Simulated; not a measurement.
# Cr2C: symmetry broken, then relaxed

These are results of DFT PBE, scalar-relativistic, plane waves, PAW, not measurements. The runs took a 420 eV cutoff, a Γ-centred 12×12×8 mesh and Gaussian smearing (0.15 eV). No spin polarisation. A magnetic state may lie lower. Energies are free energies at this smearing, counted from the undisturbed cell; pressure is positive in compression.

Zero of the scan (relaxed at this level; it needn't be the usual structure):

```
CELL_PARAMETERS angstrom
2.82747 0.00000 0.00000
-1.41374 2.44866 0.00000
0.00000 0.00000 4.25838
ATOMIC_POSITIONS crystal
Cr 0.66667 0.33333 0.24813
Cr 0.33333 0.66667 0.75187
C 0.00000 0.00000 0.50000
```

The atoms are displaced (Å, in the unstrained cell):

```csv
atom,ux,uy,uz
Cr1,-0.121,-0.231,-0.065
Cr2,0.100,0.058,0.042
C3,0.021,0.173,0.023
```

The atoms are then relaxed in that fixed cell.

Task: Does the relaxation return to the undisturbed structure?

Result: Yes (up to a choice of domain or origin): same space group and volume, and an energy 0.0 meV/atom from it. The disturbance itself cost 266.0 meV/atom. The final space group reads P-3m1 (tolerance 0.05 Å) and the volume changes by 0.00 %.

Final structure:

```yaml
crystal:
  lattice:
    - [2.82747, 0.00000, 0.00000]
    - [-1.41374, 2.44866, 0.00000]
    - [0.00000, 0.00000, 4.25838]
  atoms:
    - { symbol: Cr, position: [0.66667, 0.33333, 0.24817] }
    - { symbol: Cr, position: [0.33333, 0.66667, 0.75184] }
    - { symbol: C, position: [0.00000, 0.00000, 0.50000] }
```

The relaxation, step by step (energy from the first step):

| step | ΔE (meV/atom) | largest force component (eV/Å) | pressure (GPa) |
| --- | --- | --- | --- |
| 1 | 0.0 | 3.016 | n/a |
| 2 | -129.7 | 2.297 | n/a |
| 3 | -261.7 | 0.600 | n/a |
| 4 | -266.0 | 0.013 | n/a |
| 5 | -266.0 | 0.013 | n/a |
| 6 | -266.0 | 0.001 | n/a |

Frames along the relaxation (Å, eV/Å):

```xyz
3
Lattice="2.827 0.000 0.000 -1.414 2.449 0.000 0.000 0.000 4.258" Properties=species:S:1:pos:R:3:forces:R:3 pbc="T T T" step=1
Cr    1.293    0.585    0.991    2.277    2.064   -0.470
Cr    0.100    1.690    3.244   -0.736    0.952   -0.001
C     0.021    0.173    2.152   -1.541   -3.016    0.471
3
Lattice="2.827 0.000 0.000 -1.414 2.449 0.000 0.000 0.000 4.258" Properties=species:S:1:pos:R:3:forces:R:3 pbc="T T T" step=2
Cr    1.333    0.660    1.006    1.478    1.729    0.267
Cr    0.064    1.673    3.238   -0.549    0.568   -0.449
C     0.017    0.115    2.144   -0.929   -2.297    0.182
3
Lattice="2.827 0.000 0.000 -1.414 2.449 0.000 0.000 0.000 4.258" Properties=species:S:1:pos:R:3:forces:R:3 pbc="T T T" step=3
Cr    1.413    0.815    1.078    0.007    0.014   -0.598
Cr    0.001    1.633    3.180   -0.007   -0.003    0.599
C     0.000    0.000    2.129    0.000   -0.011   -0.002
3
Lattice="2.827 0.000 0.000 -1.414 2.449 0.000 0.000 0.000 4.258" Properties=species:S:1:pos:R:3:forces:R:3 pbc="T T T" step=4
Cr    1.414    0.816    1.057    0.003   -0.002   -0.013
Cr    0.000    1.632    3.201    0.000    0.002    0.011
C     0.000    0.000    2.129   -0.003    0.000    0.002
3
Lattice="2.827 0.000 0.000 -1.414 2.449 0.000 0.000 0.000 4.258" Properties=species:S:1:pos:R:3:forces:R:3 pbc="T T T" step=5
Cr    1.414    0.816    1.057    0.003   -0.002   -0.013
Cr    0.000    1.632    3.201    0.000    0.002    0.011
C     0.000    0.000    2.129   -0.003    0.000    0.002
3
Lattice="2.827 0.000 0.000 -1.414 2.449 0.000 0.000 0.000 4.258" Properties=species:S:1:pos:R:3:forces:R:3 pbc="T T T" step=6
Cr    1.414    0.816    1.057    0.000    0.000    0.000
Cr    0.000    1.632    3.202    0.000    0.000   -0.001
C     0.000    0.000    2.129    0.000    0.000    0.000
```

Cost: 3 runs of about 4.7 core-minutes in all, on Arm Neoverse V1 (shared hosts).